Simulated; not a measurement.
## Two states of KCrO2

```xyz
8
Lattice="0.0000 1.7664 11.9877 3.0594 0.0000 0.0000 0.0000 -1.7664 5.9939" Properties=species:S:1:pos:R:3 pbc="T T T"
K     0.0000    0.0000    0.0000
K     1.5297    0.8832    5.9939
O     0.0000    0.0000    4.0297
O     1.5297    0.8832   10.0235
O     1.5297   -0.8832    7.9580
O     0.0000    0.0000   13.9519
Cr    1.5297   -0.8832    2.9969
Cr    0.0000    0.0000    8.9908
```

The numbers come from plane-wave PAW DFT: PBE, 420 eV, 4×6×7 Γ-centred k points, fermi-dirac occupations (width 0.1 eV). Nothing was relaxed.

State A: Cr7 down, Cr8 up (collinear spin). State B: Cr7 up, Cr8 up (collinear spin).

Which state is lower, and how do they differ?

State A is lower by 7.5 meV an atom at zero smearing.

```csv
state,free energy (meV/atom),largest moment in a small sphere (μB),net moment (μB/cell),gap on mesh (eV),pressure (GPa),largest force (eV/Å)
A,0.0,2.38,0.00,1.69,0.7,0.13
B,7.5,2.46,6.00,1.26,1.6,0.24
```

Origin: a database entry at a rescaled volume. Caveats: an odd or shifted mesh can miss the band edges, so this level's true gap may be smaller.

Of two timed runs behind this (inputs of 8 atoms), the shorter needed 67 s of wall time and the longer 1.9 min, on one thread (processor not recorded). Launch command: `dft run input.yaml --threads 1 --pin off --max-ram 2560MiB --backend cpu --events-out ev --progress --plain --runs-dir out`. The program was a development build.
